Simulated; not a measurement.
All numbers below come from an electronic-structure code, DFT PBE, scalar-relativistic, plane waves, PAW. All cells share a 420 eV cutoff and Γ-centred k meshes spaced at most about 0.3 Å⁻¹ (2π included). No spin polarisation.

Temperature and zero-point effects are left out.

Compare these two cells of Cd₄Te₃Se, each relaxed at this level.

A.

Space group Pmm2 (No. 25). a = 4.608 Å, b = 9.219 Å, c = 6.501 Å, α = 90.00°, β = 90.00°, γ = 90.00°
```
atom  site  symmetry       x       y       z
  Cd    1a       mm2  0.0000  0.0000  0.9764
  Cd    2h       m..  0.5000  0.7618  0.5085
  Cd    1b       mm2  0.0000  0.5000  0.0073
  Te    2g       m..  0.0000  0.7572  0.2498
  Te    1d       mm2  0.5000  0.5000  0.7488
  Se    1c       mm2  0.5000  0.0000  0.7509
```

B.

Space group P-4m2 (No. 115). a = 4.611 Å, b = 4.611 Å, c = 12.992 Å, α = 90.00°, β = 90.00°, γ = 90.00°
| atom | site | symmetry | x | y | z |
| --- | --- | --- | --- | --- | --- |
| Cd | 2g | 2mm. | 0.5000 | 0.0000 | 0.6297 |
| Cd | 2g | 2mm. | 0.0000 | 0.5000 | 0.8882 |
| Te | 2f | 2mm. | 0.5000 | 0.5000 | 0.2409 |
| Te | 1d | -4m2 | 0.0000 | 0.0000 | 0.5000 |
| Se | 1a | -4m2 | 0.0000 | 0.0000 | 0.0000 |

Question: Which placement of the atoms is lower in energy, and by how much?

Answer: They are level within the accuracy (under 1 meV/atom apart). The two share one framework of sites and differ in which element sits where. A has Te and Se ordered on zinc blende sites, space group Pmm2 (No. 25), 34.5 Å³/atom and a gap of 0.44 eV on its mesh; B has Te and Se ordered on zinc blende sites, space group P-4m2 (No. 115), 34.5 Å³/atom and a gap of 0.48 eV. Counting Se or Te atoms around Cd (for each partner element, those within 1.25 times its shortest distance or 1.15 times the sum of covalent radii, where it is the nearest in units of that sum or under 1.3), A and B both have Cd 4. Origin: A, reached from a Materials Project cell; B, invented.

Spin–orbit coupling, which can matter for Te, is left out. Kohn–Sham gaps at this level usually fall short of measured ones. The missing spin–orbit coupling can work the other way here. Cells relaxed within their symmetry can be saddle points.
